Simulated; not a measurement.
# Defects and dopants in LaMnSi2

Calculated with a plane-wave PAW code (scalar-relativistic, PAW set soft_2), not measured. The host crystal, relaxed (Kohn–Sham gap 0.00 eV):

```cif
data_structure
_symmetry_space_group_name_H-M 'P 1'
_symmetry_Int_Tables_number 1
_cell_length_a 8.9952
_cell_length_b 8.9952
_cell_length_c 3.9909
_cell_angle_alpha 90.000
_cell_angle_beta 90.000
_cell_angle_gamma 153.605
_cell_volume 143.56
loop_
_atom_site_label
_atom_site_type_symbol
_atom_site_fract_x
_atom_site_fract_y
_atom_site_fract_z
_atom_site_occupancy
La1 La 0.89677 0.10323 0.75000 1
La2 La 0.10323 0.89677 0.25000 1
Mn1 Mn 0.24943 0.75057 0.75000 1
Mn2 Mn 0.75057 0.24943 0.25000 1
Si1 Si 0.53669 0.46331 0.75000 1
Si2 Si 0.46331 0.53669 0.25000 1
Si3 Si 0.68056 0.31944 0.75000 1
Si4 Si 0.31944 0.68056 0.25000 1
```

Atoms are relaxed in small periodic supercells at the host's cell. Formation energies are those of the neutral defect, with atoms from and to the elements' standard states and no corrections; they are left out where an element with a U changes, an open 4f shell is known to end too high at times, atoms moved far or the cell holds a carrier in a band. Distances are those to the atoms of the nearest element, out to 1.25 times the shortest (mean and range); atoms of other elements can lie among them. They are left out where the atom moved off its site or the cell is too small to hold the shell. Moments under 0.05 μB aren't shown.

| defect | method | host atoms | formation energy (eV) | nearest element, host → defect (Å) | notes |
| --- | --- | --- | --- | --- | --- |
| La on a Mn site + Mn on a La site | PBEsol | 16 | – | – | b c d |
| Si vacancy | PBEsol | 16 | ? | ? | a |
| La vacancy | PBEsol | 16 | 4.69 | – | d |

Notes: a, atoms kept the symmetry of the start, so a distorted state could lie lower; b, atoms moved by 0.8 Å or more, so the name tells the start and not the end, and no energy is given; c, most atoms moved far, the host may distort by itself; d, one start alone.

**Question.** What does the calculation give for the withheld row?

**Answer.** formation energy (eV): 1.49; nearest element, host → defect (Å): 3 Si: 2.42 (2.37 to 2.52) → 2.41 (2.31 to 2.60).

Caveats: state may not be the lowest; small cells.

Wall-clock times, where recorded: PBEsol single point (3 runs, 16 atoms), 5.5 to 18 s each; PBEsol cell relaxation (6 runs, 8 atoms), 17 s to 2.2 min each; PBEsol relaxation (3 runs, 15 to 16 atoms), 31 s to 22 min each. They ran on 8 threads of various AMD EPYC, Arm Neoverse and Intel Xeon processors. Launch command: `dft run input.yaml --threads 8 --pin off --max-ram 14336MiB --backend cpu --events-out ev --progress --plain --runs-dir out`. The times give a sense of scale, and aren't a controlled comparison. The machines were shared with other jobs. The program was a development build.
